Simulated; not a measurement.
Crystal: SnO2.

```xyz
6
Lattice="-2.0001 2.0001 5.1237 2.0001 -2.0001 5.1237 2.0001 2.0001 -5.1237" Properties=species:S:1:pos:R:3 pbc="T T T"
Sn    0.0000    0.0000    0.0000
Sn    0.0000    2.0001    2.5618
O     0.0000    2.0001    0.4767
O     0.0000    0.0000    2.0851
O     0.0000    2.0001    4.6469
O     0.0000    0.0000    8.1623
```

Measurements of this composition are mostly on another form, of space group No. 136.

Base run:

| Quantity | Value |
| --- | --- |
| Program | unnamed code |
| Functional | r2SCAN |
| Potentials or basis | all-electron LAPW, scalar-relativistic |
| Cutoff | 380 eV |
| Density cutoff | 1518 eV |
| Basis error allowed | 0.002 eV/atom |
| k mesh | 9 × 9 × 9 |
| Occupations | fermi-dirac, width 0.05 eV |
| Spin | no spin polarisation |

Its results: band gap on the k mesh 2.28 eV, indirect (least direct gap 2.68 eV); pressure -0.9 GPa; largest force 0.053 eV/Å.

**Question.** The run is repeated on the same cell with these changes: functional from r2SCAN to LDA. What comes out?

**Answer.** Band gap on the k mesh 1.49 eV, indirect (least direct gap 1.88 eV); pressure -3.8 GPa; largest force 0.192 eV/Å.

r2SCAN gives the wider gap, since meta-GGAs in the generalised Kohn-Sham scheme recover part of the derivative discontinuity.

Caveats: spin-orbit coupling is left out, which moves the levels of the heavy elements.

Not every run made on this cell is shown here.

Wall-clock times with 6 atoms in the input: LDA band structure, 30 s; r2SCAN band structure, 30 s. They ran on 4 threads of Intel Xeon Platinum 8488C (Sapphire Rapids). Launch command: `dft run input.yaml --threads 4 --pin off --max-ram 12288MiB --backend cpu --events-out ev --progress --plain --runs-dir out`. Each time covers all that its run computed. The hosts were shared with other jobs. The program was a development build.
